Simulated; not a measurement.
# Property card for FeAs

The calculation used DFT PBE, scalar-relativistic, plane waves, PAW.

Cutoff 420 eV; k points 8×10×6 on the computed 8-atom cell (Γ-centred); Gaussian smearing, width 0.10 eV; collinear spin from starting moments 0.62 0.62 0.62 0.62 0 0 0 0 μB.

The structure is relaxed at this level of theory with its symmetry kept. Whether it is the stable form of this composition wasn't checked.

```cif
data_structure
_symmetry_space_group_name_H-M 'Pnma'
_symmetry_Int_Tables_number 62
_cell_length_a 5.4138
_cell_length_b 3.2933
_cell_length_c 5.9981
_cell_angle_alpha 90.000
_cell_angle_beta 90.000
_cell_angle_gamma 90.000
_cell_volume 106.94
loop_
_atom_site_label
_atom_site_type_symbol
_atom_site_symmetry_multiplicity
_atom_site_Wyckoff_symbol
_atom_site_fract_x
_atom_site_fract_y
_atom_site_fract_z
_atom_site_occupancy
Fe1 Fe 4 c 0.00037 0.75000 0.19977 1
As1 As 4 c 0.80090 0.75000 0.57519 1
```

| Item | Value |
| --- | --- |
| Space group | Pnma (No. 62) |
| Volume per atom | 90.2 bohr³ |
| Formation energy from the elements' standard states (uncorrected) | -0.198 eV/atom |
| Kohn–Sham band gap | none (metal) |
| Density of states at the Fermi level | 5.63 states/eV per cell |
| Löwdin character within 0.5 eV of the Fermi level | Fe 3d 88 %, As 4p 8 % |
| Bader charges (e) | Fe (4 in the cell) 0.27, As (4 in the cell) -0.27 |
| Total moment | 2.13 μB per cell |
| Site moments (μB; atoms counted from 1 over the whole cell) | Fe (atom 1) 0.57, Fe (atom 2) 0.57, Fe (atom 3) 0.57, Fe (atom 4) 0.57 |

The run saw a state lower than the one given here. Only parallel moments were tried here.

Only this magnetic start was tried.

Cost: 1 run of about 12 core-minutes, on Arm Neoverse V1 (shared hosts).